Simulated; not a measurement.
# ThCu2P2: all-electron results

```
CELL_PARAMETERS angstrom
4.02800 0.00000 0.00000
-2.01400 3.48835 0.00000
0.00000 0.00000 6.46900
ATOMIC_POSITIONS crystal
Th 0.00000 0.00000 0.00000
Cu 0.33333 0.66667 0.63700
Cu 0.66667 0.33333 0.36300
P 0.33333 0.66667 0.26450
P 0.66667 0.33333 0.73550
```

Atoms are numbered in the order listed.

The cell is COD entry 8103563, as deposited and not checked against the literature; nothing was relaxed.

Spin–orbit coupling is left out, though it moves levels of the heavy atoms by tenths of an eV or more.

Levels of theory: DFT, PBE, all-electron LAPW, scalar-relativistic; DFT, PBE, PAW with the program's default frozen-core files, scalar-relativistic.

For LAPW: a Γ-centred 10×10×6 k mesh, Fermi–Dirac smearing of 0.05 eV, basis error target 0.5 meV/atom, no spin polarisation. PAW takes a cutoff of 420 eV at this cell. The runs share mesh, smearing and spin set-up. Values come from LAPW unless marked.

```yaml
Pressure_at_this_cell: 0.29 GPa
Band_gap: 0.20 eV, indirect from Γ to L (0.5, 0, 0.5) (so small a gap may close at points that the mesh and path miss)
Stress_xx_yy_zz_compression_positive: 0.18, 0.18, 0.52 GPa
Largest_force: 0.215 eV/Å on P4
Smallest_direct_gap_on_the_path: 0.60 eV
Löwdin_charges_with_0.35_e_of_the_cell_spilling_out_of_the_atomic_basis_so_their_sizes_and_signs_hang_on_that_basis: Th1 0.11, Cu2 0.69, P4 -0.56 e
Bader_charges_from_the_PAW_run: Th1 +1.86, Cu2 +0.21, P4 -1.14 e
Volume_per_atom: 18.18 Å³
```

Of two timed runs behind this (inputs of 5 atoms), the shorter needed 35 s of wall time and the longer 2.1 min, on 2 threads (processor not recorded). The program was a development build.
